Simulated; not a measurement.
Runs of the program on InTe. The structure is cubic, space group Fm-3m (No. 225). Conventional cell: a = 6.160 Å, b = 6.160 Å, c = 6.160 Å, α = 90.00°, β = 90.00°, γ = 90.00°. Te (site symmetry m-3m) has 6 In at 3.08 Å as nearest neighbours. In (site symmetry m-3m) is surrounded by 6 Te at 3.08 Å.

```csv
task,level,potentials or basis,spin,k mesh,cutoff (eV),smearing,atoms under strain,points for each segment of the path,other keys,mesh quality,gap on the mesh (eV),pressure (GPa),moment (μB)
elastic constants,RPBE+D3(BJ),built-in PAW large core,off,6 × 6 × 6,420,fermi-dirac 0.05 eV,relaxed,-,-,not flagged,none,-10.8,-
single point,r2SCAN+rVV10,built-in PAW large core,off,8 × 8 × 8,500,methfessel-paxton 0.1 eV,-,-,scf.initial_density.chi_scale = 0.1; basis.ecutrho_ratio = 8,not flagged,none,(b),-
band structure,BLYP+D3(BJ),NC,"collinear, ferromagnetic start",8 × 8 × 8,1120,cold 0.15 eV,-,14,hamiltonian.dispersion = d3bj; scf.occupations.method = cold; …,not flagged,none,1.6,0.00
single point,HSE03,built-in PAW earlier set,off,5 × 5 × 5,620,fermi-dirac 0.1 eV,-,-,-,not flagged,none,1.5,-
band structure,HSE06+D4,built-in PAW,off,4 × 4 × 4,420,methfessel-paxton 0.15 eV,-,4,-,coarse,none,(a),-
single point,LDA,built-in PAW,off,8 × 8 × 8,420,tetrahedron,-,-,-,not flagged,none,-1.4,-
single point,HSE06+D4,NC,"collinear, zero start",4 × 4 × 4,1120,fermi-dirac 0.1 eV,-,-,hamiltonian.pseudopotentials = kind nc; …,coarse,none,-2.0,0.00
```

Alike in all rows: cell as given.

Q: Estimate the missing entries.

A: (a) -1.3; (b) 0.8.

Caveats: some runs use coarse meshes; pairwise dispersion overbinds metals, which lowers pressure and volume (some runs); the PAW data sets come from PBE, with cores solved anew for the run's functional, which leaves a small shift of forces and pressure (some runs); the thresholds are loose for stress (some runs); this set keeps more shells in the core, which shifts pressures and gaps (some runs); the potentials were made for another functional, which shifts forces and pressure (some runs); spin-orbit coupling is left out, which moves the levels of the heavy elements (some runs); the cell is more than 3 GPa from zero pressure, which shifts response properties (some runs).

A k mesh can miss the band edges, and the runs leave out spin-orbit coupling on In, Te.

A gap of «none» marks a metal or a gap under the smearing width.

The runs don't all hold the same shells in valence.

Timing: 7 timed runs behind this (inputs of 2 atoms) took 2.2 s to 4.3 min of wall time each (median 60 s), on one thread of Arm Neoverse V1. For example: LDA single point, 2.2 s; RPBE+D3(BJ) elastic-constant run, 12 s; BLYP+D3(BJ) band structure, 60 s; HSE03 single point, 2.3 min; HSE06+D4 single point, 3.5 min; HSE06+D4 band structure, 4.3 min. Launch command: `dft run input.yaml --threads 1 --pin off --max-ram 2560MiB --backend cpu --events-out ev --progress --plain --runs-dir out`. The times give a sense of scale, and aren't a controlled comparison. The hosts were shared with other jobs. The program was a development build.
